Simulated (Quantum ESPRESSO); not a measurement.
Crystal: SrFeO3.

```xyz
5
Lattice="3.8288 0.0000 0.0000 0.0000 3.8288 0.0000 0.0000 0.0000 3.8288" Properties=species:S:1:pos:R:3 pbc="T T T"
Sr    0.0000    0.0000    0.0000
Fe    1.9144    1.9144    1.9144
O     1.9144    1.9144    0.0000
O     1.9144    0.0000    1.9144
O     0.0000    1.9144    1.9144
```

The cell is a database's computed one.

Base run:

```yaml
Program: Quantum ESPRESSO 7.5
Functional: PBEsol
Potentials_or_basis: GBRV 1.5 PBEsol
Cutoff: 762 eV
Density_cutoff: 6095 eV
k_mesh: 5 × 5 × 5
Occupations: fermi-dirac, width 0.05 eV
Spin: collinear spin, ferromagnetic start
Starting_moments: "[0.0, 3.0, 0.0, 0.0, 0.0] μB"
Hubbard_terms: Fe d U = 4 eV
```

Its results: band gap on the k mesh none (metal or under the smearing width); pressure 1.6 GPa; net moment 4.00 μB per cell; site moments Sr +0.01; Fe +3.39; O +0.08 μB.

The run is repeated on the same cell with these changes: hubbard terms from Fe d U = 4 eV to Fe d U = 1 eV. What comes out?

Band gap on the k mesh none (metal or under the smearing width); pressure -3.0 GPa; net moment 3.76 μB per cell; site moments Sr +0.01; Fe +2.95; O +0.15 μB.

Caveats: a cell with one magnetic atom can't hold antiferromagnetic order, which such compounds often take.

Cost: of two timed runs behind this (PBEsol+U single point; inputs of 5 atoms), the shorter needed 80 s of wall time and the longer 99 s, on 2 MPI ranks of AMD EPYC (Zen 3). The hosts were shared with other jobs, which can slow a run.
